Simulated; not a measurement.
# CuO (Tenorite) under changes of volume

One of the cells (10.163 Å³/atom); the others are scaled copies at fixed shape and fractional positions:

```
CELL_PARAMETERS angstrom
2.34465 -1.71340 0.00000
2.34465 1.71340 0.00000
-0.86055 0.00000 5.05944
ATOMIC_POSITIONS crystal
Cu 0.49680 0.00320 0.50000
Cu 0.00320 0.49680 0.00000
O 0.40560 0.57140 0.75370
O 0.57140 0.40560 0.25370
```

```yaml
Program: an electronic-structure code
Functional: PBE
Potentials_or_basis: built-in PAW
Cutoff: "420 eV (not typed: the program's choice for these potentials)"
k_mesh: 10 × 10 × 5
Occupations: fermi-dirac, width 0.05 eV
Spin: no spin polarisation
```

| volume (Å³/atom) | energy over the lowest point (meV/atom) | pressure (GPa) | largest force (eV/Å) |
| --- | --- | --- | --- |
| 9.553 | 51.05 | 19.0 | 0.960 |
| 9.756 | ? | ? | ? |
| 9.959 | 15.20 | 9.7 | 0.821 |
| 10.163 | 5.54 | 5.7 | 0.759 |
| 10.366 | 0.64 | 2.2 | 0.724 |
| 10.569 | 0.00 | -1.0 | 0.714 |
| 10.772 | 3.14 | -3.9 | 0.710 |

Task: What does the run at 9.756 Å³/atom give?

Result: Energy over the lowest point 30.14 meV/atom; pressure 14.1 GPa; largest force 0.888 eV/Å.

Worked out: A Birch-Murnaghan fit of order 3 (a polynomial in V^(-2/3)) to the other rows has its minimum at 10.50 Å³/atom with B0 = V·E''(V) = 160 GPa and B' = 4.8 at fixed shape and positions, which overstates the stiffness. It gives 30.16 meV/atom at 9.756 Å³/atom, against the run's 30.14, and -dE/dV = 14.1 GPa, against 14.1.

Energies are extrapolated to zero smearing.

Caveats: the run has no spin polarisation.

Cost: 7 timed runs behind this (PBE single point; inputs of 4 atoms) took 8.4 to 17 s of wall time each (median 14 s), on one thread of Intel Xeon at 2.3 GHz. Launch command: `dft run input.yaml --threads 1 --pin off --max-ram 3584MiB --backend cpu --events-out ev --progress --plain --runs-dir out`. The hosts were shared with other jobs. The program was a development build.
